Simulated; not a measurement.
# TaSe2 (P6_3/mmc): settings compared, part 2 of 2

The steps go on from the part before.

**4. Single point, PBE**

Input file input.yaml:

```yaml
crystal:
  lattice:
    - [3.43, 0.0, 0.0]
    - [-1.715, 2.970467135, 0.0]
    - [0.0, 0.0, 12.71]
  atoms:
    - { symbol: Ta, position: [0.0, 0.0, 0.75] }
    - { symbol: Ta, position: [0.0, 0.0, 0.25] }
    - { symbol: Se, position: [0.6666666667, 0.3333333333, 0.882] }
    - { symbol: Se, position: [0.3333333333, 0.6666666667, 0.382] }
    - { symbol: Se, position: [0.6666666667, 0.3333333333, 0.618] }
    - { symbol: Se, position: [0.3333333333, 0.6666666667, 0.118] }
hamiltonian:
  xc: pbe
  pseudopotentials: { kind: paw }
kpoints:
  mp_grid: { grid: [7, 7, 2] }
scf:
  occupations: { method: fermi_dirac, width: 0.05 }
output:
  forces: true
  stress: true
  eigenvalues: true
```

Potentials or basis: built-in PAW.

Run with:

```
dft run input.yaml --threads 2 --pin off --max-ram 5632MiB --backend cpu --events-out ev --progress --plain --runs-dir out
```

Log:

```text
Warning: RAYON_NUM_THREADS=2 ignored (pool sized by the plan → 2); use --threads N
Engine: dft, aarch64-unknown-linux-gnu
Pseudopotentials: kind: paw
Pseudopotential: Ta, paw, valence charge 13, recommended cutoff 420 eV (normal), Ta.paw
Pseudopotential: Se, paw, valence charge 16, recommended cutoff 420 eV (normal), Se.paw
Functional definition: PBE
  parameter kappa = 0.804
  parameter beta = 0.06672455060314922
  exchange = pbe_x(kappa = kappa, mu = beta*pi^2/3)
  correlation = pbe_c(beta = beta)
Crystal: 6 atoms, lattice volume = 129.498 Å³
Basis set: ecut = 420 eV, 2515 PW (Γ), exchange–correlation on 48×48×180 points (8 copies of the dense FFT grid, shifted against one another)
Bands: 54, of which v1, the nominal top of the filled ones, is band 45 counted from 1 (44 counted from 0)
Symmetry: 24 space group operations
Space group: P63/mmc (ITA 194), of the structure as read, at distance tolerance 5.1e-5 Å
k-points: 16 of 98
Non-local potential: Ta, projectors of the file, l = 0: 3, l = 1: 2, l = 2: 2, l = 3: 1
Non-local potential: Se, projectors of the file, l = 0: 2, l = 1: 2, l = 2: 3, l = 3: 1
PAW form: soft (Blöchl's): semilocal exchange-correlation on the pseudo side does not see the compensation charge
PAW one-centre angular grid: Ta, 590 points (default); XC on 64 Gauss nodes
PAW one-centre angular grid: Se, 590 points (default); XC on 64 Gauss nodes
Initial density: superposition of atomic densities (neutral atoms: chi_scale 0, normalization atom), corrected by the library's trained network
Initial wavefunctions: pseudopotential atomic-orbital guess
Functional: x = pbe(κ = 0.804, μ = 0.2195149727645171), c = pbe(β = 0.06672455060314922)
SCF iter   1: F=—  HF=-41745.653585 eV  |F-HF|=—  |Δ(HF+E_count)|=         —  Δρ=4.05e-3  dr2=3.99e-2  ethr=1.77e-3  ⟨swp⟩=5.6  Hψ=3204  notcnv=0  defer=11
preconditioner: auto → LDOS  [metal: Δε(μ)=0.044 eV  Ē_g=8.412 eV  σ=0.050 eV  W_gap=0.21  n_scr=40 (ndim 8)  ℏωp=19.0 eV  f_vac=0.028  D(μ)=6.19/eV (n_scr^D=64)  β→1.0]
SCF iter   2: F=—  HF=-41745.659489 eV  |F-HF|=—  |Δ(HF+E_count)|=   5.90e-3  Δρ=1.32e-3  dr2=1.79e-3  ethr=4.44e-5  ⟨swp⟩=2.0  Hψ=1276  notcnv=0  defer=38
SCF iter   3: F=—  HF=-41745.659694 eV  |F-HF|=—  |Δ(HF+E_count)|=   2.06e-4  Δρ=6.29e-4  dr2=1.82e-3  ethr=1.98e-6  ⟨swp⟩=2.0  Hψ=1405  notcnv=0  defer=38
SCF iter   4: F=—  HF=-41745.659442 eV  |F-HF|=—  |Δ(HF+E_count)|=   2.53e-4  Δρ=1.78e-4  dr2=5.17e-5  ethr=1.98e-6  ⟨swp⟩=2.0  Hψ=1035  notcnv=0  defer=38
SCF iter   5: F=—  HF=-41745.659436 eV  |F-HF|=—  |Δ(HF+E_count)|=   5.64e-6  Δρ=3.93e-5  dr2=2.02e-6  ethr=5.74e-8  ⟨swp⟩=2.0  Hψ=1099  notcnv=0  defer=38
SCF iter   6: F=—  HF=-41745.659436 eV  |F-HF|=—  |Δ(HF+E_count)|=   3.08e-7  Δρ=1.14e-5  dr2=1.66e-7  ethr=2.24e-9  ⟨swp⟩=2.9  Hψ=1575  notcnv=0  defer=38
SCF iter   7: F=-41745.659436 eV  HF=-41745.659436 eV  |F-HF|=6.55e-11  |Δ(HF+E_count)|=   3.07e-8  Δρ=3.65e-6  dr2=1.27e-8  ethr=1.11e-10  ⟨swp⟩=8.1  Hψ=3496  notcnv=0
SCF 1 converged in 7 iterations: F = -41745.659436 eV  dr2 = 1.27e-8
SCF converged after 7 iterations
Free energy (F): -41745.659436 eV
Harris-Foulkes:  -41745.659436 eV  (|F-HF|=6.55e-11)
Internal energy: -41745.612001 eV  (E = F + TS)
E sigma→0 (E₀):  -41745.635719 eV
Entropy (-TS):   -0.047435 eV (-7.906 meV/atom)
Fermi energy:    11.447533 eV
--- Per-component energies (eV) ---
  E_band       = -1718.362260
  E_kinetic    = 1209.212363
  E_local      = -10983.142620  (includes V_loc(G=0)·N_el)
  E_nonlocal   = -2354.466704
  E_hartree    = 5281.896160
  E_xc         = -856.063803
  E_vxc        = -803.938162  (∫ρ·V_xc dr)
  E_paw        = -24438.127965  (= ΣΔE_a)
  E_vpaw       = 650.181049  (= ΣTr[D̂ρ^β])
  E_aug_tail   = -0.001975  (compensation charges beyond the density's cutoff)
  E_ewald      = -9604.917458
  E_smearing   = -0.047435  (= −TS)
  E_closure    = 0.000000  (closes the sum)
  Σ components = -41745.659436   (vs F -41745.659436, Δ=0.00e0)
--- Forces (eV/Å), atoms counted from 1 ---
  atom   1  Ta     0.00000000     0.00000000     0.00000000
  atom   2  Ta     0.00000000    -0.00000000    -0.00000000
  atom   3  Se    -0.00000000     0.00000000     0.07940402
  atom   4  Se     0.00000000    -0.00000000     0.07940402
  atom   5  Se    -0.00000000     0.00000000    -0.07940402
  atom   6  Se     0.00000000    -0.00000000    -0.07940402
  max |Σ_I F_I| component: 1.39e-17 eV/Å
--- Stress (GPa, compression-positive) ---
        3.072344       0.000000      -0.000000
       -0.000000       3.072344       0.000000
       -0.000000       0.000000       3.159138
  P = ⅓ Tr σ = 3.1013 GPa (31.013 kbar)
--- Band table (eV; the first three rows and the last of 16) ---
  k-point 0: bands = ["-56.5710", "-56.5709", "-35.7586", "-35.7586", "-35.7585", "-35.7585", "-35.7582", "-35.7582", "-35.7581", "-35.7581", "-35.7424", "-35.7424", "-35.7421", "-35.7421", "-35.7416", "-35.7416", "-35.7413", "-35.7413", "-35.7351", "-35.7348", "-35.7331", "-35.7328", "-23.0775", "-23.0774", "-23.0027", "-23.0027", "-23.0027", "-23.0027", "-2.8781", "-2.5553", "-1.7885", "-1.2682", "5.2249", "6.5237", "8.6254", "9.5000", "9.5000", "9.5500", "9.5500", "10.5700", "10.5700", "10.6192", "10.6192", "11.3499", "11.6917", "12.7542", "14.5541", "14.5541", "14.6791", "14.6791", "14.8122", "14.8122", "14.8410", "14.8410"]
  k-point 1: bands = ["-56.5710", "-56.5710", "-35.7585", "-35.7585", "-35.7585", "-35.7585", "-35.7582", "-35.7582", "-35.7582", "-35.7582", "-35.7423", "-35.7423", "-35.7423", "-35.7423", "-35.7414", "-35.7414", "-35.7414", "-35.7414", "-35.7350", "-35.7350", "-35.7329", "-35.7329", "-23.0775", "-23.0775", "-23.0027", "-23.0027", "-23.0027", "-23.0027", "-2.7479", "-2.7479", "-1.5008", "-1.5008", "5.7466", "5.7466", "9.5243", "9.5243", "9.5243", "9.5243", "9.8140", "9.8140", "10.5955", "10.5955", "10.5955", "10.5955", "12.5158", "12.5158", "14.5979", "14.5979", "14.5979", "14.5979", "14.8460", "14.8460", "14.8460", "14.8460"]
  k-point 2: bands = ["-56.5693", "-56.5693", "-35.7585", "-35.7584", "-35.7583", "-35.7582", "-35.7581", "-35.7580", "-35.7578", "-35.7576", "-35.7425", "-35.7425", "-35.7422", "-35.7422", "-35.7418", "-35.7417", "-35.7416", "-35.7413", "-35.7349", "-35.7346", "-35.7328", "-35.7326", "-23.0687", "-23.0686", "-23.0448", "-23.0448", "-23.0124", "-23.0124", "-2.6190", "-2.3030", "-1.6547", "-1.1735", "5.5721", "6.8447", "8.3799", "8.6126", "8.7032", "9.7035", "9.7375", "9.7866", "10.1014", "10.2018", "10.2148", "11.2648", "11.6236", "12.1587", "13.9926", "14.3916", "14.4218", "14.6831", "14.7636", "14.8051", "15.0334", "15.3298"]
  k-point 15: bands = ["-56.5613", "-56.5613", "-35.7578", "-35.7578", "-35.7571", "-35.7571", "-35.7565", "-35.7565", "-35.7564", "-35.7564", "-35.7431", "-35.7431", "-35.7426", "-35.7426", "-35.7421", "-35.7421", "-35.7419", "-35.7419", "-35.7337", "-35.7337", "-35.7315", "-35.7315", "-23.1813", "-23.1813", "-23.1187", "-23.1187", "-23.0265", "-23.0265", "-0.9484", "-0.9484", "-0.7248", "-0.7248", "6.5368", "6.5368", "6.7748", "6.7748", "7.8040", "7.8040", "8.1809", "8.1809", "8.6081", "8.6081", "9.7204", "9.7204", "11.9108", "11.9108", "13.9799", "13.9799", "14.8852", "14.8852", "15.7504", "15.7504", "16.5131", "16.5131"]
```

Run time: 3.5 s. Hardware: 2 threads of Arm Neoverse V1, shared host; peak memory 0.44 GiB.

What came out:

| Property | Result |
| --- | --- |
| Free energy | -41745.6594 eV |
| Pressure | 3.1 GPa |
| Largest force | 0.079 eV/Å |
| Band gap on the k mesh | none (metal or under the smearing width) |

Forces on the atoms (eV/Å):
```
Ta   0.000  0.000  0.000
Ta   0.000  0.000  0.000
Se   0.000  0.000  0.079
Se   0.000  0.000  0.079
Se   0.000  0.000 -0.079
Se   0.000  0.000 -0.079
```

Levels at points of the mesh, in eV from the Fermi level:
```csv
k point,band 42,band 43,band 44,band 45,band 46,band 47
"(0.00, 0.00, 0.00)",-0.83,-0.83,-0.10,0.24,1.31,3.11
"(0.00, 0.00, -0.50)",-0.85,-0.85,-0.85,1.07,1.07,3.15
```

Caveat: this functional lacks dispersion, which binds the layers, so the pressure and a relaxed spacing across them are unreliable. The run has no spin-orbit coupling, so splittings on Ta are missing.

**5. Relaxation of cell and atoms, BLYP**

input.yaml, as its differences from that of step 4:

```diff
@@ -13,3 +13,3 @@
 hamiltonian:
-  xc: pbe
+  xc: blyp
   pseudopotentials: { kind: paw }
@@ -23 +23,9 @@
   eigenvalues: true
+  write_density: true
+  write_potential: true
+  elf: true
+  volumetric_format: npy
+relax:
+  f_tol: 0.01
+  max_steps: 40
+  cell: { stress_tol: 0.05 }
```

Run with:

```
dft run input.yaml --threads 2 --pin off --max-ram 5632MiB --backend cpu --events-out ev --progress --plain --runs-dir out
```

Wall time 2 min (2 threads of Arm Neoverse V1, shared host); peak memory 0.57 GiB.

Results (log left out):

| Item | Value |
| --- | --- |
| Free energy | -41837.8737 eV |
| Relaxed volume | 35.46 Å³/atom |
| Relaxed cell | a = 3.554 Å, b = 3.554 Å, c = 19.446 Å, α = 90.00°, β = 90.00°, γ = 120.00° |
| Space group after relaxing (to 0.05 Å) | P6_3/mmc (No. 194) |
| Energy gained by relaxing | 92.0 meV/atom |
| Ionic steps | 25 |
| Pressure after relaxing | 0.0 GPa |
| Band gap on the k mesh | none (metal or under the smearing width) |

Step by step:
```tsv
step	energy change (eV)	largest force (eV/Å)	volume (Å³)
1	0.0000	0.3065	129.50
2	-0.3391	0.2879	146.70
3	-0.4430	0.1039	150.80
4	-0.4755	0.1101	155.03
5	-0.4926	0.0365	160.32
6	-0.4955	0.0106	166.06
7	-0.4962	0.0158	164.51
8	-0.4962	0.0018	164.65
9	-0.5141	0.0006	164.65
10	-0.5214	0.0088	168.95
11	-0.5286	0.0596	175.76
12	-0.5320	0.0136	179.45
13	-0.5345	0.0669	186.24
14	-0.5353	0.0021	187.63
15	-0.5348	0.0192	191.12
16	-0.5351	0.0000	190.20
17	-0.5352	0.0002	189.87
18	-0.5430	0.0003	189.87
19	-0.5451	0.0161	194.81
20	-0.5460	0.0728	202.62
21	-0.5478	0.0085	208.68
22	-0.5472	0.0413	213.17
23	-0.5474	0.0207	213.02
24	-0.5475	0.0000	212.73
25	-0.5521	0.0008	212.73
```

Final structure:
```xyz
6
Lattice="3.5541 0.0000 0.0000 -1.7771 3.0780 0.0000 0.0000 0.0000 19.4460" Properties=species:S:1:pos:R:3 pbc="T T T"
Ta    0.0000    0.0000   14.5845
Ta    0.0000    0.0000    4.8615
Se    1.7771    1.0260   16.2602
Se    0.0000    2.0520    6.5372
Se    1.7771    1.0260   12.9088
Se    0.0000    2.0520    3.1858
```

Levels at points of the mesh, in eV from the Fermi level:
| k point | band 42 | band 43 | band 44 | band 45 | band 46 | band 47 |
| --- | --- | --- | --- | --- | --- | --- |
| (0.00, 0.00, 0.00) | -1.06 | -1.06 | -1.06 | 0.72 | 0.78 | 2.89 |
| (0.00, 0.00, -0.50) | -1.06 | -1.06 | -1.06 | 0.75 | 0.75 | 2.89 |

Caveat: the volume moved by over 15 %; the plane-wave basis is chosen anew once the cell has moved, so the energies of steps on either side of that aren't comparable; this functional lacks dispersion, which binds the layers, so the pressure and a relaxed spacing across them are unreliable, and here the layers came unbound; the PAW data sets come from PBE, with cores solved anew for the run's functional, which leaves a small shift of forces and pressure. Zero-point motion and thermal expansion aren't in these numbers.

**6. Overview**

```csv
task,level,cell,gap on the mesh (eV),pressure (GPa),relaxed volume (Å³/atom)
relaxation of cell and atoms,BLYP+D3(BJ),relaxed,none,0.0,20.77
relaxation of cell and atoms,BLYP+D4,relaxed,none,0.0,22.06
single point,PBE,as given,none,3.1,-
relaxation of cell and atoms,BLYP,relaxed,none,0.0,35.46
```

Alike in all rows: potentials or basis built-in PAW; no spin polarisation; k mesh 7 × 7 × 2; cutoff (eV) 420; smearing fermi-dirac 0.05 eV.

Caveats: the plane-wave basis is chosen anew once the cell has moved, so the energies of steps on either side of that aren't comparable (some runs); the PAW data sets come from PBE, with cores solved anew for the run's functional, which leaves a small shift of forces and pressure (some runs); this functional lacks dispersion, which binds the layers, so the pressure and a relaxed spacing across them are unreliable (some runs); the volume moved by over 15 % (some runs); this functional lacks dispersion, which binds the layers, so the pressure and a relaxed spacing across them are unreliable, and here the layers came unbound (some runs).

Total energies depend on the potentials used, so only differences within one code and one set of settings carry meaning.
